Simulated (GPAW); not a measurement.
Ge:

```
Ge
1.0
    -2.57449    2.57449    1.39741
     2.57449   -2.57449    1.39741
     2.57449    2.57449   -1.39741
Ge
2
Direct
  0.50000 0.50000 0.00000
  0.25000 0.75000 0.50000
```

This isn't the form of Ge at room conditions, which is diamond.

| Property | Result |
| --- | --- |
| Program | GPAW 26.7.0 |
| Task | relaxation of cell and atoms |
| Functional | LDA |
| Potentials or basis | the program's PAW data sets (release 1.2.1) made for this functional |
| Cutoff | 600 eV |
| Basis | pw |
| k mesh | 11 × 11 × 11 |
| Occupations | fermi-dirac, width 0.05 eV |
| Spin | no spin polarisation |

At the start: pressure -2.5 GPa; volume 18.52 Å³/atom.

Q: How do energy, volume and symmetry change on relaxing?

A: Over 3 steps the energy falls by 4.6 meV/atom and the volume is 17.92 Å³/atom (-3.3 %); space group I4_1/amd (No. 141, to 0.05 Å).

The path:
```csv
step,energy change (eV),largest force (eV/Å),pressure (GPa),volume (Å³)
1,0.0000,0.0000,-2.53,37.05
2,-0.0033,0.0000,-2.07,36.82
3,-0.0092,0.0000,0.09,35.84
```

Final structure:
```xyz
2
Lattice="-2.5475 2.5475 1.3805 2.5475 -2.5475 1.3805 2.5475 2.5475 -1.3805" Properties=species:S:1:pos:R:3 pbc="T T T"
Ge    0.0000    0.0000    1.3805
Ge    2.5475    0.0000    0.6903
```

Caveat: the real-space grid changes only in steps as the cell moves.

The LDA cell relaxation behind this (2 atoms in its input) took 90 s (wall time) on one thread of Arm Neoverse V1. The host was shared with other jobs, which can slow a run.
